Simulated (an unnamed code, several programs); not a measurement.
BaScO2F (P4/mmm) from a database of computed structures, relaxed with PBE in the unnamed code (plane waves, PAW): it is tetragonal, P4/mmm (No. 123); a = 4.192 Å, c = 4.196 Å in the conventional setting, 14.75 Å³ an atom. Around Ba lie 4 F at 2.96 Å and 8 O at 2.97 Å; around Sc lie 4 O at 2.10 Å and 2 F at 2.10 Å; around O lie 2 Sc at 2.10 Å and 4 Ba at 2.97 Å; around F lie 2 Sc at 2.10 Å and 4 Ba at 2.96 Å. The cell was then scaled with its shape and fractional coordinates held, which makes it stiffer than a relaxed compression. Calculated for a static, non-magnetic cell.

| V (Å³/atom) | E (meV/atom) |
| --- | --- |
| 13.863 | 21.36 |
| 14.748 | 0.00 |
| 15.191 | 4.53 |
| 15.633 | 17.14 |

Question: Pass a cubic E = c₀ + c₁u + c₂u² + c₃u³, with u = V − 14.859 Å³, through these points.

Answer: c₀ = 0.29, c₁ = +5.261, c₂ = 23.601, c₃ = -2.9335 (meV and Å³).

Question: Where is the minimum, and what bulk modulus follows?

Answer: dE/du = 0 at u = -0.109, so V₀ = 14.75 Å³. B = V₀ d²E/dV² = 14.75 × (2c₂ + 6c₃u) = 14.75 × 49.125 = 725 meV/Å³, and 1 meV/Å³ is 0.16022 GPa: 116 GPa. A third-order Birch-Murnaghan fit to all five points gives 14.75 Å³ and 115 GPa.

Question: Predict the energy and the pressure at the withheld volume, 14.306 Å³.

Answer: With u = -0.553: E ≈ 5.09 meV and P = −dE/dV ≈ +3.77 GPa. The run gives 5.05 meV and, from its stress, +3.76 GPa.

Time and hardware: 5 of the runs behind this (PBE single point; inputs of 5 atoms) took 2.3 to 2.5 s of wall time each (median 2.4 s), on 2 threads of Arm Neoverse V2. Launch command: `dft run input.yaml --threads 2 --pin off --max-ram 3686MiB --backend cpu --events-out ev --progress --plain --runs-dir out`. The hosts were shared with other jobs. The unnamed code was a development build.
